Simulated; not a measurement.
# TaW (Cmmm): settings compared, part 2 of 2

Earlier steps stand in the parts before.

## (3) Relaxation of cell and atoms, PBEsol+D3(BJ)

input.yaml

```yaml
crystal:
  lattice:
    - [1.61412879, -2.3070255, 0.0]
    - [1.61412879, 2.3070255, 0.0]
    - [0.0, 0.0, 4.52139841]
  atoms:
    - { symbol: W, position: [0.5, 0.5, 0.5] }
    - { symbol: Ta, position: [0.0, 0.0, 0.0] }
hamiltonian:
  xc: pbesol
  pseudopotentials: { kind: paw }
  dispersion: d3bj
kpoints:
  mp_grid: { grid: [10, 10, 6] }
scf:
  occupations: { method: fermi_dirac, width: 0.05 }
output:
  forces: true
  stress: true
  eigenvalues: true
relax:
  f_tol: 0.01
  max_steps: 40
  cell: { stress_tol: 0.05 }
```

Potentials or basis: built-in PAW.

On the command line:

```
$ dft run input.yaml --threads 2 --pin off --max-ram 5632MiB --backend cpu --events-out ev --progress --plain --runs-dir out
```

Run time: 47 s. Hardware: 2 threads of AMD EPYC (Zen 3), shared host; peak memory 0.41 GiB.

The run converged. Its results:

* Free energy: -20064.7346 eV
* Relaxed volume: 16.06 Å³/atom
* Relaxed cell: a = 2.765 Å, b = 2.765 Å, c = 4.460 Å, α = 90.00°, β = 90.00°, γ = 109.69°
* Space group after relaxing (to 0.05 Å): Cmmm (No. 65)
* Energy gained by relaxing: 30.8 meV/atom
* Ionic steps: 8
* Pressure after relaxing: 0.0 GPa
* Band gap on the k mesh: none (metal or under the smearing width)

Step by step:
```csv
step,energy change (eV),largest force (eV/Å),volume (Å³)
1,0.0000,0.0000,33.67
2,-0.0611,0.0000,32.29
3,-0.0620,0.0000,32.10
4,-0.0621,0.0000,32.11
5,-0.0621,0.0000,32.12
6,-0.0616,0.0000,32.12
7,-0.0616,0.0000,32.11
8,-0.0616,0.0000,32.11
```

Final structure:
```yaml
crystal:
  lattice:
    - [1.59211, -2.26091, 0.00000]
    - [1.59211, 2.26091, 0.00000]
    - [0.00000, 0.00000, 4.46040]
  atoms:
    - { symbol: W, position: [0.50000, 0.50000, 0.50000] }
    - { symbol: Ta, position: [0.00000, 0.00000, 0.00000] }
```

Levels at points of the mesh, in eV from the Fermi level:
```
              k point  band 10  band 11  band 12  band 13  band 14  band 15  band 16  band 17  band 18
   (0.00, 0.00, 0.00)    -5.20    -2.45    -0.09     0.09     0.32     1.94     3.00     3.18     4.28
  (0.00, 0.00, -0.50)    -5.87    -1.75    -0.91    -0.72    -0.18     2.24     2.24     3.05     3.63
  (0.00, -0.50, 0.00)    -3.44    -2.27    -1.75    -1.19    -0.82     2.48     3.75     3.91     5.43
 (0.00, -0.50, -0.50)    -5.13    -2.57    -2.13     1.56     2.03     3.17     3.35     4.69     5.28
 (-0.50, -0.50, 0.00)    -4.79    -4.77    -2.44     1.68     3.69     4.81     6.06     6.79     7.03
(-0.50, -0.50, -0.50)    -3.43    -2.76    -2.37     0.14     0.87     1.11     1.93     6.18     8.24
```

Caveat: the plane-wave basis is chosen anew once the cell has moved, so the energies of steps on either side of that aren't comparable; pairwise dispersion overbinds metals, which lowers pressure and volume; the PAW data sets come from PBE, with cores solved anew for the run's functional, which leaves a small shift of forces and pressure.

## (4) Relaxation of cell and atoms, PBEsol+D3(BJ)-ATM

Changes to input.yaml since step 3:

```diff
@@ -11,3 +11,3 @@
   pseudopotentials: { kind: paw }
-  dispersion: d3bj
+  dispersion: d3bjatm
 kpoints:
```

Potentials or basis: built-in PAW.

On the command line:

```
$ dft run input.yaml --threads 2 --pin off --max-ram 5632MiB --backend cpu --events-out ev --progress --plain --runs-dir out
```

What it wrote:

```text
Warning: RAYON_NUM_THREADS=2 ignored (pool sized by the plan → 2); use --threads N
Engine: dft, x86_64-unknown-linux-gnu
Pseudopotentials: kind: paw
Pseudopotential: W, paw, valence charge 14, recommended cutoff 420 eV (normal), W.paw
Pseudopotential: Ta, paw, valence charge 13, recommended cutoff 420 eV (normal), Ta.paw
Functional definition: PBEsol
  exchange = pbesol_x
  correlation = pbesol_c
Crystal: 2 atoms, lattice volume = 33.674 Å³
Basis set: ecut = 420 eV, 649 PW (Γ), exchange–correlation on 40×40×64 points (8 copies of the dense FFT grid, shifted against one another)
Bands: 18, of which v1, the nominal top of the filled ones, is band 14 counted from 1 (13 counted from 0)
Symmetry: 8 space group operations
Space group: Cmmm (ITA 65), of the structure as read, at distance tolerance 3.2e-5 Å
k-points: 124 of 600
[... 139 lines left out ...]
--- Stress (GPa, compression-positive) ---
       -0.030368       0.000000       0.000000
        0.000000      -0.048505       0.000000
        0.000000       0.000000      -0.015341
  P = ⅓ Tr σ = -0.0314 GPa (-0.314 kbar)
--- Band table (eV; the first three rows and the last of 124) ---
  k-point 0: bands = ["-52.1243", "-45.6837", "-16.5484", "-16.0664", "-15.8607", "-12.2291", "-11.7873", "-11.5661", "12.4971", "15.9076", "18.6479", "20.9880", "21.1674", "21.3979", "22.9854", "24.0551", "24.2302", "25.3290"]
  k-point 1: bands = ["-52.1241", "-45.6841", "-16.5235", "-16.0642", "-15.8606", "-12.2715", "-11.7924", "-11.5660", "12.8412", "15.9428", "18.7682", "21.1321", "21.1882", "21.3213", "22.0766", "23.9488", "24.1965", "25.1969"]
  k-point 2: bands = ["-52.1238", "-45.6850", "-16.4725", "-16.0597", "-15.8606", "-12.3573", "-11.8027", "-11.5659", "13.7727", "15.8126", "19.0868", "20.6079", "20.6991", "21.1443", "22.2723", "23.4639", "24.1315", "24.9024"]
  k-point 123: bands = ["-52.0198", "-45.5327", "-16.8685", "-16.4697", "-16.2641", "-12.9194", "-12.3554", "-12.1365", "17.1407", "17.6712", "18.3286", "18.7190", "21.2109", "21.9409", "22.1771", "22.9890", "27.2048", "29.2525"]
--- Relaxed structure (6 steps of the walk, 5 accepted, 1 SCFs on fresh bases) ---
  F+E_penalty+E_count = -20064.57632442 eV   max|allowed force component| = 0.000e0 eV/Å   (the final SCF, on the basis selected at the relaxed cell)
  cell:  # Å, volume = 32.2968 Å³
    - [1.5951987448221068, -2.265670808391236, 0.0]
    - [1.5951987448221068, 2.265670808391236, 0.0]
    - [0.0, 0.0, 4.468045938318102]
  atoms:
    - { symbol: W, position: [0.5, 0.5, 0.49999999999999994] }
    - { symbol: Ta, position: [-3.7286560486973976e-36, -3.7286560486973976e-36, 0.0] }
```

Wall time 51 s (2 threads of AMD EPYC (Zen 3), shared host); peak memory 0.41 GiB.

Results:

| Property | Result |
| --- | --- |
| Free energy | -20064.5763 eV |
| Relaxed volume | 16.15 Å³/atom |
| Relaxed cell | a = 2.771 Å, b = 2.771 Å, c = 4.468 Å, α = 90.00°, β = 90.00°, γ = 109.70° |
| Space group after relaxing (to 0.05 Å) | Cmmm (No. 65) |
| Energy gained by relaxing | 24.0 meV/atom |
| Ionic steps | 6 |
| Pressure after relaxing | 0.0 GPa |
| Band gap on the k mesh | none (metal or under the smearing width) |

Step by step:
```csv
step,energy change (eV),largest force (eV/Å),volume (Å³)
1,0.0000,0.0000,33.67
2,-0.0477,0.0000,32.46
3,-0.0485,0.0000,32.28
4,-0.0485,0.0000,32.29
5,-0.0486,0.0000,32.30
6,-0.0481,0.0000,32.30
```

Final structure:
```yaml
crystal:
  lattice:
    - [1.59520, -2.26567, 0.00000]
    - [1.59520, 2.26567, 0.00000]
    - [0.00000, 0.00000, 4.46805]
  atoms:
    - { symbol: W, position: [0.50000, 0.50000, 0.50000] }
    - { symbol: Ta, position: [0.00000, 0.00000, 0.00000] }
```

Caveat: the plane-wave basis is chosen anew once the cell has moved, so the energies of steps on either side of that aren't comparable; pairwise dispersion overbinds metals, which lowers pressure and volume; the PAW data sets come from PBE, with cores solved anew for the run's functional, which leaves a small shift of forces and pressure. Spin-orbit coupling is left out, which matters for the levels of Ta, W.

## (5) Relaxation of cell and atoms, PBEsol+D4

Changes to input.yaml since step 4:

```diff
@@ -11,3 +11,3 @@
   pseudopotentials: { kind: paw }
-  dispersion: d3bjatm
+  dispersion: d4
 kpoints:
```

On the command line:

```
$ dft run input.yaml --threads 2 --pin off --max-ram 5632MiB --backend cpu --events-out ev --progress --plain --runs-dir out
```

Wall time 35 s (2 threads of AMD EPYC (Zen 3), shared host); peak memory 0.41 GiB.

Results (log left out):

```
Free energy                            : -20063.7946 eV
Relaxed volume                         : 16.34 Å³/atom
Relaxed cell                           : a = 2.782 Å, b = 2.782 Å, c = 4.485 Å, α = 90.00°, β = 90.00°, γ = 109.71°
Space group after relaxing (to 0.05 Å) : Cmmm (No. 65)
Energy gained by relaxing              : 12.1 meV/atom
Ionic steps                            : 6
Pressure after relaxing                : 0.0 GPa
Band gap on the k mesh                 : none (metal or under the smearing width)
```

The path:
| step | energy change (eV) | largest force (eV/Å) | volume (Å³) |
| --- | --- | --- | --- |
| 1 | 0.0000 | 0.0000 | 33.67 |
| 2 | -0.0239 | 0.0000 | 32.82 |
| 3 | -0.0244 | 0.0000 | 32.68 |
| 4 | -0.0245 | 0.0000 | 32.69 |
| 5 | -0.0245 | 0.0000 | 32.69 |
| 6 | -0.0241 | 0.0000 | 32.69 |

Final structure:
```xyz
2
Lattice="1.6018 -2.2751 0.0000 1.6018 2.2751 0.0000 0.0000 0.0000 4.4852" Properties=species:S:1:pos:R:3 pbc="T T T"
W     1.6018    0.0000    2.2426
Ta    0.0000    0.0000    0.0000
```

Levels at points of the mesh, in eV from the Fermi level:
```csv
k point,band 11,band 12,band 13,band 14,band 15,band 16,band 17,band 18
"(0.00, 0.00, 0.00)",-2.38,-0.08,0.10,0.33,1.85,2.94,3.11,4.20
"(0.00, 0.00, -0.50)",-1.70,-0.89,-0.69,-0.17,2.19,2.19,2.99,3.57
"(0.00, -0.50, 0.00)",-2.22,-1.71,-1.20,-0.81,2.43,3.66,3.84,5.32
"(0.00, -0.50, -0.50)",-2.50,-2.07,1.47,1.93,3.10,3.28,4.59,5.17
"(-0.50, -0.50, 0.00)",-4.65,-2.38,1.58,3.62,4.72,5.91,6.63,6.89
"(-0.50, -0.50, -0.50)",-2.71,-2.32,0.14,0.85,1.10,1.89,6.03,8.05
```

Caveat: the plane-wave basis is chosen anew once the cell has moved, so the energies of steps on either side of that aren't comparable; pairwise dispersion overbinds metals, which lowers pressure and volume; the PAW data sets come from PBE, with cores solved anew for the run's functional, which leaves a small shift of forces and pressure. Spin-orbit coupling is left out, which matters for the levels of Ta, W.

## (6) Overview

```csv
level,gap on the mesh (eV),pressure (GPa),relaxed volume (Å³/atom)
PBEsol,none,0.0,16.51
PBEsol+D3(BJ),none,0.0,16.06
PBEsol+D3(BJ)-ATM,none,0.0,16.15
PBEsol+D4,none,0.0,16.34
```

Alike in all rows: task relaxation of cell and atoms; potentials or basis built-in PAW; no spin polarisation; cell relaxed; k mesh 10 × 10 × 6; cutoff (eV) 420; smearing fermi-dirac 0.05 eV.

Caveats: the plane-wave basis is chosen anew once the cell has moved, so the energies of steps on either side of that aren't comparable; the PAW data sets come from PBE, with cores solved anew for the run's functional, which leaves a small shift of forces and pressure; pairwise dispersion overbinds metals, which lowers pressure and volume (some runs).

Total energies depend on the potentials used, so only differences within one code and one set of settings carry meaning.
